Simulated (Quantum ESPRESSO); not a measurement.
# CSO (R3m) in Quantum ESPRESSO: notebook

Runs on CSO. Level: PBEsol. Tasks: phonons.

Program: Quantum ESPRESSO 7.5. These are calculated values, not measurements. Logs are shortened: lines on timing, memory, paths and dates and some standing lists are left out, and cuts for length are marked.

## 1. The structure

It takes space group R3m (No. 160, trigonal). The conventional cell has a = 6.588 Å, b = 6.588 Å, c = 6.071 Å, α = 90.00°, β = 90.00°, γ = 120.00°. S (site symmetry 3m) has 1 C at 1.56 Å as nearest neighbours. O (site symmetry 3m) has 1 C at 1.18 Å as nearest neighbours. C (site symmetry 3m) is surrounded by 1 O at 1.18 Å.

The cell comes from a database or a generator and needn't be the stable form of this composition.

## 2. Phonons, PBEsol

The input, pw.in:

```
&CONTROL
  calculation = 'scf'
  prefix = 'pwscf'
  outdir = './tmp'
  pseudo_dir = './pseudo'
  tprnfor = .true.
  tstress = .true.
  disk_io = 'low'
/
&SYSTEM
  ibrav = 0
  celldm(1) = 8
  nat = 3
  ntyp = 3
  ecutwfc = 84
  nbnd = 14
  occupations = 'smearing'
  smearing = 'fd'
  degauss = 0.00367493
/
&ELECTRONS
  conv_thr = 6d-10
  electron_maxstep = 120
  mixing_beta = 0.5
/
ATOMIC_SPECIES
S     32.0600 S.upf
O     15.9990 O.upf
C     12.0110 C.upf
CELL_PARAMETERS alat
  0.7780921394884   0.4492317061790   0.4779872263270
 -0.7780921394884   0.4492317061790   0.4779872263270
  0.0000000000000  -0.8984634123816   0.4779872263270
ATOMIC_POSITIONS crystal
S      0.5410040000    0.5410040000    0.5410040000
O      0.9914930000    0.9914930000    0.9914930000
C      0.7977030000    0.7977030000    0.7977030000
K_POINTS automatic
2 2 2 1 1 1
```

The input, relax.in:

```
&CONTROL
  calculation = 'vc-relax'
  prefix = 'pwscf'
  outdir = './tmp'
  pseudo_dir = './pseudo'
  tprnfor = .true.
  tstress = .true.
  disk_io = 'low'
  nstep = 40
  forc_conv_thr = 0.0001
  etot_conv_thr = 1d-06
/
&SYSTEM
  ibrav = 0
  celldm(1) = 8
  nat = 3
  ntyp = 3
  ecutwfc = 84
  nbnd = 14
  occupations = 'smearing'
  smearing = 'fd'
  degauss = 0.00367493
/
&ELECTRONS
  conv_thr = 6d-10
  electron_maxstep = 120
  mixing_beta = 0.5
/
&IONS
  ion_dynamics = 'bfgs'
/
&CELL
  cell_dynamics = 'bfgs'
  press = 0
  press_conv_thr = 0.2
/
ATOMIC_SPECIES
S     32.0600 S.upf
O     15.9990 O.upf
C     12.0110 C.upf
CELL_PARAMETERS alat
  0.7780921394884   0.4492317061790   0.4779872263270
 -0.7780921394884   0.4492317061790   0.4779872263270
  0.0000000000000  -0.8984634123816   0.4779872263270
ATOMIC_POSITIONS crystal
S      0.5410040000    0.5410040000    0.5410040000
O      0.9914930000    0.9914930000    0.9914930000
C      0.7977030000    0.7977030000    0.7977030000
K_POINTS automatic
2 2 2 1 1 1
```

The input, scf2.in:

```
&CONTROL
  calculation = 'scf'
  prefix = 'pwscf'
  outdir = './tmp'
  pseudo_dir = './pseudo'
  tprnfor = .true.
  tstress = .true.
  disk_io = 'low'
/
&SYSTEM
  ibrav = 0
  celldm(1) = 8
  nat = 3
  ntyp = 3
  ecutwfc = 84
  nbnd = 14
  occupations = 'fixed'
/
&ELECTRONS
  conv_thr = 1d-13
  electron_maxstep = 120
  mixing_beta = 0.5
  startingpot = 'file'
  startingwfc = 'file'
/
ATOMIC_SPECIES
S     32.0600 S.upf
O     15.9990 O.upf
C     12.0110 C.upf
CELL_PARAMETERS alat
  0.7287899883897   0.4207670959755   0.4534497359920
 -0.7287899883897   0.4207670959755   0.4534497359920
 -0.0000000000000  -0.8415341919629   0.4534497359810
ATOMIC_POSITIONS crystal
S      0.5278025314    0.5278025314    0.5278025314
O      1.0023377153    1.0023377153    1.0023377153
C      0.8000597533    0.8000597533    0.8000597533
K_POINTS automatic
2 2 2 1 1 1
```

The input, ph.in:

```
phonons of CSO
&INPUTPH
  prefix = 'pwscf'
  outdir = './tmp'
  tr2_ph = 1d-18
  fildyn = 'dyn'
  niter_ph = 90
  alpha_mix(1) = 0.7
  epsil = .true.
/
0.0000000000 0.0000000000 0.0000000000
```

The input, dynmat.in:

```
&INPUT
  fildyn = 'dyn'
  asr = 'crystal'
  lperm = .true.
  filout = 'dynmat.disp'
  fileig = 'dynmat.eig'
/
```

The input, dynmat_lo.in:

```
&INPUT
  fildyn = 'dyn'
  asr = 'crystal'
  filout = 'dynmat_lo.disp'
  fileig = 'dynmat_lo.eig'
  q(1) = 0
  q(2) = 0
  q(3) = 1
/
```

Potentials or basis: PseudoDojo 0.4.1 SR PBEsol standard.

Command:

```
> OMP_NUM_THREADS=1 pw.x -in pw.in > pw.out
> OMP_NUM_THREADS=1 pw.x -in relax.in > relax.out
> OMP_NUM_THREADS=1 pw.x -in scf2.in > scf2.out
> OMP_NUM_THREADS=1 ph.x -in ph.in > ph.out
> OMP_NUM_THREADS=1 dynmat.x -in dynmat.in > dynmat.out
> OMP_NUM_THREADS=1 dynmat.x -in dynmat_lo.in > dynmat_lo.out
```

pw.out:

```text
This program is part of the open-source Quantum ESPRESSO suite
     for quantum simulation of materials; please cite
[... 9 lines left out ...]
     --------------------
     sticks:   dense  smooth     PW     G-vecs:    dense   smooth      PW
     Sum        1747    1747    477                53435    53435    7595

     Using Slab Decomposition

     bravais-lattice index     =            0
     lattice parameter (alat)  =       8.0000  a.u.
     unit-cell volume          =     513.2618 (a.u.)^3
     number of atoms/cell      =            3
     number of atomic types    =            3
     number of electrons       =        16.00
     number of Kohn-Sham states=           14
     kinetic-energy cutoff     =      84.0000  Ry
     charge density cutoff     =     336.0000  Ry
     scf convergence threshold =      6.0E-10
     mixing beta               =       0.5000
     number of iterations used =            8  plain     mixing
     Exchange-correlation= PBESOL
                           (   1   4  10   8   0   0   0)

     celldm(1)=   8.000000  celldm(2)=   0.000000  celldm(3)=   0.000000
     celldm(4)=   0.000000  celldm(5)=   0.000000  celldm(6)=   0.000000

     crystal axes: (cart. coord. in units of alat)
               a(1) = (   0.778092   0.449232   0.477987 )
               a(2) = (  -0.778092   0.449232   0.477987 )
               a(3) = (   0.000000  -0.898463   0.477987 )

     reciprocal axes: (cart. coord. in units 2 pi/alat)
               b(1) = (  0.642597  0.371004  0.697369 )
               b(2) = ( -0.642597  0.371004  0.697369 )
               b(3) = ( -0.000000 -0.742008  0.697369 )

     PseudoPot. # 1 for S  read from file:
     S.upf
     Pseudo is Norm-conserving + core correction, Zval =  6.0
     Generated using ONCVPSP code by D. R. Hamann
     Using radial grid of 1146 points,  6 beta functions with:
                l(1) =   0
                l(2) =   0
                l(3) =   1
                l(4) =   1
                l(5) =   2
                l(6) =   2

     PseudoPot. # 2 for O  read from file:
     O.upf
     Pseudo is Norm-conserving + core correction, Zval =  6.0
     Generated using ONCVPSP code by D. R. Hamann
     Using radial grid of  936 points,  5 beta functions with:
                l(1) =   0
                l(2) =   0
                l(3) =   1
                l(4) =   1
                l(5) =   2

     PseudoPot. # 3 for C  read from file:
     C.upf
     Pseudo is Norm-conserving + core correction, Zval =  4.0
     Generated using ONCVPSP code by D. R. Hamann
     Using radial grid of 1248 points,  4 beta functions with:
                l(1) =   0
                l(2) =   0
                l(3) =   1
                l(4) =   1

     atomic species   valence    mass     pseudopotential
     S                 6.00    32.06000     S ( 1.00)
     O                 6.00    15.99900     O ( 1.00)
     C                 4.00    12.01100     C ( 1.00)

      6 Sym. Ops. (no inversion) found

   Cartesian axes

     site n.     atom                  positions (alat units)
         1        S      tau(   1) = (   0.0000000  -0.0000000   0.7757790  )
         2        O      tau(   2) = (  -0.0000000  -0.0000000   1.4217630  )
         3        C      tau(   3) = (  -0.0000000  -0.0000000   1.1438755  )

     number of k points=     2  Fermi-Dirac smearing, width (Ry)=  0.0037
                       cart. coord. in units 2pi/alat
        k(    1) = (  -0.0000000   0.0000000   0.5230265), wk =   0.5000000
        k(    2) = (   0.0000000   0.3710038   0.1743422), wk =   1.5000000

     Dense  grid:    53435 G-vectors     FFT dimensions: (  48,  48,  48)

     Initial potential from superposition of free atoms

     starting charge      15.9999, renormalised to      16.0000
     Starting wfcs are   12 randomized atomic wfcs +    2 random wfcs

     Self-consistent Calculation

     iteration #  1     ecut=    84.00 Ry     beta= 0.50
     Davidson diagonalization with overlap
     ethr =  1.00E-02,  avg # of iterations =  6.0

     total energy              =     -66.85746333 Ry
     estimated scf accuracy    <       0.30047094 Ry

     iteration #  2     ecut=    84.00 Ry     beta= 0.50
     Davidson diagonalization with overlap
     ethr =  1.88E-03,  avg # of iterations =  2.0

     total energy              =     -66.90917177 Ry
     estimated scf accuracy    <       0.23995195 Ry

     iteration #  3     ecut=    84.00 Ry     beta= 0.50
     Davidson diagonalization with overlap
     ethr =  1.50E-03,  avg # of iterations =  1.0

     total energy              =     -66.95233493 Ry
     estimated scf accuracy    <       0.00950807 Ry

     iteration #  4     ecut=    84.00 Ry     beta= 0.50
     Davidson diagonalization with overlap
     ethr =  5.94E-05,  avg # of iterations =  1.0

     total energy              =     -66.95347977 Ry
     estimated scf accuracy    <       0.00083726 Ry

     iteration #  5     ecut=    84.00 Ry     beta= 0.50
     Davidson diagonalization with overlap
     ethr =  5.23E-06,  avg # of iterations =  4.5

     total energy              =     -66.95365328 Ry
     estimated scf accuracy    <       0.00019930 Ry

     iteration #  6     ecut=    84.00 Ry     beta= 0.50
     Davidson diagonalization with overlap
     ethr =  1.25E-06,  avg # of iterations =  1.5

     total energy              =     -66.95368687 Ry
     estimated scf accuracy    <       0.00000406 Ry

     iteration #  7     ecut=    84.00 Ry     beta= 0.50
     Davidson diagonalization with overlap
     ethr =  2.54E-08,  avg # of iterations =  3.0

     total energy              =     -66.95368799 Ry
     estimated scf accuracy    <       0.00000035 Ry

     iteration #  8     ecut=    84.00 Ry     beta= 0.50
     Davidson diagonalization with overlap
     ethr =  2.18E-09,  avg # of iterations =  2.5

     total energy              =     -66.95368809 Ry
     estimated scf accuracy    <       0.00000003 Ry

     iteration #  9     ecut=    84.00 Ry     beta= 0.50
     Davidson diagonalization with overlap
     ethr =  2.13E-10,  avg # of iterations =  2.5

     total energy              =     -66.95368810 Ry
     estimated scf accuracy    <          6.5E-09 Ry

     iteration # 10     ecut=    84.00 Ry     beta= 0.50
     Davidson diagonalization with overlap
     ethr =  4.08E-11,  avg # of iterations =  1.5

     End of self-consistent calculation

          k =-0.0000 0.0000 0.5230 (  6674 PWs)   bands (ev):

   -22.7699 -15.0917  -7.9338  -6.1583  -6.1323  -6.1323  -1.8847  -1.8847
     3.4113   3.4113   5.6641   7.0015   8.1573   8.1573

          k = 0.0000 0.3710 0.1743 (  6665 PWs)   bands (ev):

   -22.7709 -15.0878  -7.9913  -6.1861  -6.0559  -5.9930  -2.1015  -1.9493
     3.3642   3.5998   5.6077   6.6836   8.6650   8.8181

     the Fermi energy is     1.1709 ev

!    total energy              =     -66.95368810 Ry
     estimated scf accuracy    <          1.1E-10 Ry
     smearing contrib. (-TS)   =       0.00000000 Ry
     internal energy E=F+TS    =     -66.95368810 Ry

     The total energy is F=E-TS. E is the sum of the following terms:
     one-electron contribution =     -42.60614997 Ry
     hartree contribution      =      26.07319703 Ry
     xc contribution           =     -18.44830052 Ry
     ewald contribution        =     -31.97243463 Ry

     convergence has been achieved in  10 iterations

     Forces acting on atoms (cartesian axes, Ry/au):

     atom    1 type  1   force =    -0.00000000   -0.00000000   -0.01089171
     atom    2 type  2   force =     0.00000000    0.00000000   -0.03768070
     atom    3 type  3   force =    -0.00000000    0.00000000    0.04857242

     Total force =     0.062432     Total SCF correction =     0.000023

     Computing stress (Cartesian axis) and pressure

          total   stress  (Ry/bohr**3)                   (kbar)     P=       -7.84
  -0.00001267   0.00000000  -0.00000000           -1.86        0.00       -0.00
   0.00000000  -0.00001267  -0.00000000            0.00       -1.86       -0.00
   0.00000000  -0.00000000  -0.00013460            0.00       -0.00      -19.80

=------------------------------------------------------------------------------=
   JOB DONE.
=------------------------------------------------------------------------------=
```

Wall time 5.4 min (1 thread of Intel Xeon at 2.50GHz (Skylake/Cascade Lake), shared host); peak memory 0.1 GiB.

Results:

| Quantity | Value |
| --- | --- |
| Free energy | -910.9726 eV |
| Relaxed volume | 21.10 Å³/atom |
| Relaxed cell | a = 4.047 Å, b = 4.047 Å, c = 4.047 Å, α = 99.35°, β = 99.35°, γ = 99.35° |
| Space group after relaxing (to 0.05 Å) | R3m (No. 160) |
| Pressure after relaxing | 0.0 GPa |
| Electronic dielectric tensor (diagonal) | 2.03, 2.03, 3.29 |
| Born charges (mean of the diagonal) | S -0.14; O -1.07; C +1.33 e |
| Highest phonon frequency at Γ, LO-TO splitting left out | 2023 cm⁻¹ |
| Static dielectric tensor (diagonal) | 2.50, 2.50, 3.58 |

Step by step:
```
step  energy change (eV)  largest force (eV/Å)  pressure (GPa)  volume (Å³)
   1              0.0000                1.2488           -0.78        76.06
   2              0.0716                4.5747            2.27        75.75
   3             -0.0066                0.0921           -0.22        75.99
   4             -0.0068                0.0168           -0.28        75.92
   5             -0.0074                0.1745           -0.22        75.58
   6             -0.0082                0.2827           -0.21        75.07
   7             -0.0094                0.3772           -0.18        74.32
   8             -0.0112                0.4671           -0.15        73.19
   9             -0.0137                0.5520           -0.08        71.51
  10             -0.0168                0.6173            0.04        69.02
  11             -0.0187                0.5739            0.25        65.32
  12             -0.0196                0.3892           -0.04        66.02
  13             -0.0202                0.1080           -0.14        66.00
  14             -0.0204                0.0491           -0.09        65.81
  15             -0.0204                0.0700           -0.06        65.63
  16             -0.0205                0.0953           -0.02        65.38
  17             -0.0207                0.1175            0.02        65.04
  18             -0.0210                0.1352            0.07        64.56
  19             -0.0213                0.1407            0.11        63.89
  20             -0.0217                0.1081            0.14        62.98
  21             -0.0218                0.0627            0.10        62.99
  22             -0.0219                0.0062            0.01        63.24
  23             -0.0219                0.0005            0.00        63.30
```

Final structure:
```cif
data_structure
_symmetry_space_group_name_H-M 'P 1'
_symmetry_Int_Tables_number 1
_cell_length_a 4.0468
_cell_length_b 4.0468
_cell_length_c 4.0468
_cell_angle_alpha 99.351
_cell_angle_beta 99.351
_cell_angle_gamma 99.351
_cell_volume 63.30
loop_
_atom_site_label
_atom_site_type_symbol
_atom_site_fract_x
_atom_site_fract_y
_atom_site_fract_z
_atom_site_occupancy
S1 S 0.52780 0.52780 0.52780 1
O1 O 0.00234 0.00234 0.00234 1
C1 C 0.80006 0.80006 0.80006 1
```

Levels at points of the mesh, in eV from the valence-band top:
```tsv
k point	band 5	band 6	band 7	band 8	band 9	band 10
(0.25, 0.25, 0.25)	-4.51	-4.33	0.00	0.00	5.22	5.22
```

Phonon frequencies in cm⁻¹ (negative: imaginary):
| q point | frequencies |
| --- | --- |
| (0.000, 0.000, 0.000) | 14 14 18 103 103 497 497 859 2023 |

Electronic dielectric tensor:
```
2.03 0.00 0.00
0.00 2.03 0.00
0.00 0.00 3.29
```

Born effective charge tensors (e):
atom 1, S
```
 0.23  0.00  0.00
 0.00  0.23  0.00
 0.00  0.00 -0.88
```
atom 2, O
```
-0.32  0.00  0.00
 0.00 -0.32  0.00
 0.00  0.00 -2.56
```
atom 3, C
```
0.21 0.00 0.00
0.00 0.21 0.00
0.00 0.00 3.58
```

Optical modes at Γ, degenerate ones joined, polar ones without the macroscopic field:
```
cm⁻¹  components  symmetry     active in  IR intensity, summed ((D/Å)²/amu)
 102           2         E  IR and Raman                               0.28
 497           2         E  IR and Raman                               0.25
 859           1        A1  IR and Raman                               0.07
2023           1        A1  IR and Raman                              34.32
```

Zone-centre frequencies without and with the macroscopic field along z (cm⁻¹):
```tsv
	optical modes in rising order
without	102 102 497 497 859 2023
with the field	102 102 497 497 859 2108
```

Static dielectric tensor, electrons and zone-centre modes:
```
2.50 0.00 0.00
0.00 2.50 0.00
0.00 0.00 3.58
```

Caveat: the k mesh is coarse (spacing up to 0.76 Å⁻¹), so the values aren't converged; the mesh is thin for the dielectric tensor, Born charges and intensities, which usually come out too large; the volume moved by over 15 % at a fixed basis, so the end points are rough; the Born charges break their sum rule by 0.12 e, a sign of too thin a mesh.

[end of part 1 of 2]
